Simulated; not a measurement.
## How far is PAW off for BaSi$_{2}$?

```
Ba Si
1.0
     4.06203    0.00000    0.00000
    -2.03101    3.51782    0.00000
     0.00000    0.00000    5.40911
Ba Si
1 2
Cartesian
  0.0000 0.0000 0.0000
  2.0310 1.1726 3.0520
  0.0000 2.3452 2.3571
```

Atom numbers follow the list: Ba1, Si2, Si3.

Structure from Materials Project entry mp-7655 (possibly hypothetical), not relaxed further.

No spin–orbit coupling, which matters for the heavy atoms here.

Levels of theory: DFT, r2SCAN, PAW with the program's default frozen-core files, scalar-relativistic; DFT, r2SCAN, all-electron LAPW, scalar-relativistic.

For PAW: a Γ-centred 12×12×8 k mesh, Fermi–Dirac smearing of 0.05 eV, cutoff 500 eV, no spin polarisation; the PAW files were made with PBE, and the program remakes their frozen cores for this functional. LAPW targets a basis error of 0.5 meV/atom. The runs share mesh, smearing and spin set-up. Plane-wave (PAW) pressures include the program's estimate of the Pulay term.

Stress and pressure are positive in compression.

Levels count from the Fermi level.

PAW results:

```tsv
quantity	PAW
pressure (GPa)	-0.46
stress xx (GPa)	-0.37
stress zz (GPa)	-0.65
highest filled level at Γ (eV)	-1.082
lowest empty level at Γ (eV)	0.402
highest filled level at L (eV)	-1.996
lowest empty level at L (eV)	0.580
```

Problem. What does all-electron LAPW give for the same quantities?

Solution. 
```tsv
quantity	LAPW
pressure (GPa)	-0.45
stress xx (GPa)	-0.35
stress zz (GPa)	-0.65
highest filled level at Γ (eV)	-1.083
lowest empty level at Γ (eV)	0.414
highest filled level at L (eV)	-2.001
lowest empty level at L (eV)	0.587
```

Cost: of two timed runs behind this (inputs of 3 atoms), the shorter took 59 s of wall time and the longer 2 min, on one thread (processor not recorded). Launch command: `dft run input.yaml --threads 1 --pin off --max-ram 4096MiB --backend cpu --events-out ev --progress --plain --runs-dir out`. The program was a development build.
